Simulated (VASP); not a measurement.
## MnAu2: relaxation of cell and atoms with LDA

Crystal: MnAu2.

```
CELL_PARAMETERS angstrom
-1.68150 1.68150 4.29600
1.68150 -1.68150 4.29600
1.68150 1.68150 -4.29600
ATOMIC_POSITIONS crystal
Au 0.65000 0.65000 0.00000
Au 0.35000 0.35000 0.00000
Mn 0.00000 0.00000 0.00000
```

* Program: VASP 6.6.1
* Task: relaxation of cell and atoms
* Functional: LDA
* Potentials or basis: VASP PAW LDA potentials, release 64 (Au, Mn_pv)
* Cutoff: 600 eV
* k mesh: 8 × 8 × 8
* Occupations: fermi-dirac, width 0.05 eV
* Spin: collinear spin, ferromagnetic start
* Starting moments: [0.0, 0.0, 4.0] μB
* Further INCAR settings: ALGO = Fast; EDIFF = 1e-07; IBRION = 2; EDIFFG = -0.01; NSW = 40; ISIF = 3

```yaml
Relaxed_volume: 15.48 Å³/atom
Relaxed_cell: a = 4.842 Å, b = 4.842 Å, c = 4.842 Å, α = 140.03°, β = 140.03°, γ = 57.81°
Space_group_after_relaxing_to_0.05_Å: I4/mmm (No. 139)
Energy_gained_by_relaxing: 71.0 meV/atom
Ionic_steps: 12
Pressure_after_relaxing: 0.0 GPa
Largest_force_after_relaxing: 0.006 eV/Å
Band_gap_on_the_k_mesh: none (metal or under the smearing width)
Net_moment: 3.81 μB per cell
Site_moments: Au +0.05; Mn +3.60 μB
Valence_electrons_inside_the_program's_atomic_spheres: Au 9.79; Mn 11.53
```

Forces on the atoms (eV/Å):
```
Au   0.000  0.000  0.006
Au   0.000  0.000 -0.006
Mn   0.000  0.000  0.000
```

Step by step:
```tsv
step	energy change (eV)	largest force (eV/Å)	pressure (GPa)	volume (Å³)
1	0.0000	1.8722	-4.15	48.59
2	-0.1961	0.1493	2.73	45.67
3	-0.2044	0.1694	0.93	46.15
4	-0.2081	0.0308	-1.11	46.68
5	-0.2081	0.0447	-0.92	46.63
6	-0.2116	0.0142	-0.31	46.49
7	-0.2125	0.0628	0.19	46.37
8	-0.2126	0.0693	0.24	46.35
9	-0.2131	0.0070	-0.11	46.46
10	-0.2131	0.0011	-0.13	46.47
11	-0.2131	0.0127	0.10	46.40
12	-0.2131	0.0059	-0.01	46.43
```

Final structure:
```
Au Mn
1.0
    -1.65489    1.65489    4.23848
     1.65489   -1.65489    4.23848
     1.65489    1.65489   -4.23848
Au Mn
2 1
Direct
  0.66114 0.66114 0.00000
  0.33886 0.33886 0.00000
  0.00000 0.00000 0.00000
```

Levels at points of the mesh, in eV from the Fermi level:
Spin up:
```csv
k point,band 17,band 18,band 19,band 20,band 21,band 22
"(0.00, 0.00, 0.00)",-2.19,-1.74,-1.35,2.69,2.94,9.64
"(0.50, 0.00, 0.00)",-1.36,-1.28,-1.02,-0.89,-0.35,5.01
"(0.50, 0.50, 0.00)",-1.57,-1.45,-1.02,2.45,3.11,3.98
"(0.50, 0.50, 0.50)",-1.29,-1.22,-1.22,-0.91,5.04,5.04
```
Spin down:
```tsv
k point	band 12	band 13	band 14	band 15	band 16	band 17	band 18	band 19	band 20	band 21
(0.00, 0.00, 0.00)	-4.26	-4.26	-2.87	-0.90	0.58	0.58	0.76	1.46	3.12	4.09
(0.50, 0.00, 0.00)	-3.67	-2.72	-2.67	-2.02	-0.11	0.44	1.11	1.24	1.71	1.93
(0.50, 0.50, 0.00)	-3.12	-2.97	-2.09	-1.22	-1.15	1.08	1.20	1.81	3.16	4.07
(0.50, 0.50, 0.50)	-3.37	-3.29	-3.29	-2.23	0.52	1.36	1.36	1.50	1.65	5.35
```

Run time: 17 min on 1 thread of Intel(R) Xeon(R) Platinum 8559C (Emerald Rapids) (shared host), peak memory 0.34 GiB.

Spin-orbit coupling is left out, which matters for the levels of Au. LDA usually gives volumes a few per cent too small.
